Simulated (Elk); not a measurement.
# Moving the volume of the cell in MoPt

The structure is hexagonal, space group P-6m2 (No. 187). The conventional cell has a = 2.821 Å, b = 2.821 Å, c = 4.527 Å, α = 90.00°, β = 90.00°, γ = 120.00°. Around Pt (site symmetry -6m2) lie 6 Mo at 2.79 Å and 6 Pt at 2.82 Å. Mo (site symmetry -6m2) is surrounded by 6 Pt at 2.79 Å and 6 Mo at 2.82 Å.

The cell comes from a database or a generator and needn't be the stable form of this composition.

Kept alike: task band structure; functional PBEsol; k mesh 11 × 11 × 6; occupations fermi-dirac, width 0.05 eV; no spin polarisation. Program: Elk, all-electron APW+lo. The mesh is that of the run's cell of 2 atoms. No spin-orbit coupling.

```csv
"volume of cell, f (times the cell shown)",free energy over the lowest row (meV/atom)
0.85,233.37
0.9,61.51
0.95,0.00
1,20.18
1.05,100.81
1.1,225.64
```

The cell shown is the unstrained one; x, y and z are its Cartesian axes; atoms keep their fractions. For a metal such a mesh leaves the last digits unconverged.

Problem. What does the volume of the cell change here?

Solution. The free energy is lowest at 0.95, and 233.37 meV an atom higher at 0.85.

Time and hardware: 6 timed runs behind this (PBEsol band structure; inputs of 2 atoms) took 3.1 to 3.7 min of wall time each (median 3.4 min), on 2 threads of Arm Neoverse N1. Launch command: `OMP_NUM_THREADS=2 elk`. The hosts were shared with other jobs.
